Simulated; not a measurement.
MnSe (Fm-3m), the program, DFT, PBE, PAW with the program's default frozen-core files, scalar-relativistic.

Command: `dft run input.yaml --threads 1 --pin off --max-ram 3072MiB --backend cpu --events-out ev --progress --plain --runs-dir out`

```yaml
crystal:
  lattice:
    - [0.0, 2.72, 2.72]
    - [2.72, 0.0, 2.72]
    - [2.72, 2.72, 0.0]
  atoms:
    - { symbol: Mn, position: [0.0, 0.0, 0.0], spin: 2.74 }
    - { symbol: Se, position: [0.5, 0.5, 0.5] }
magnetization:
  spin_polarized: true
  initial_magnetization: 2.74
  spin_locking: { lock_magnetization: hard }
kpoints:
  mp_grid: { grid: [11, 11, 11] }
scf:
  occupations: { method: fixed }
  max_iter: 60
  lower_state_search: "off"
hamiltonian:
  xc: pbe
  pseudopotentials: { kind: paw }
output:
  forces: true
  stress: true
  eigenvalues: true
```

Problem. How does this run end?

Solution. The input was rejected before any iteration. Fixed occupations need whole electron counts in each spin channel, which a fractional held moment doesn't give.
```
Error: inconsistent input (scf.occupations.method, magnetization.initial_magnetization): a σ = 0 step fill (method: fixed, or a smearing width below the step floor) with lock_magnetization: hard fills the spin channels independently at N_up = (N_el + M)/2 = 16.87 and N_down = (N_el − M)/2 = 14.129999999999999 (N_el = 31, M = 2.74) — both must be integers for a σ = 0 step fill; set magnetization.initial_magnetization to an odd integer, or use a smearing method with a finite width, such as fermi_dirac
```

Timing: the run behind this (2 atoms in its input) lasted 0.07 s of wall time on one thread of Arm Neoverse V2, with a peak memory of 0.073 GiB. The host was shared with other jobs. The program was a development build.
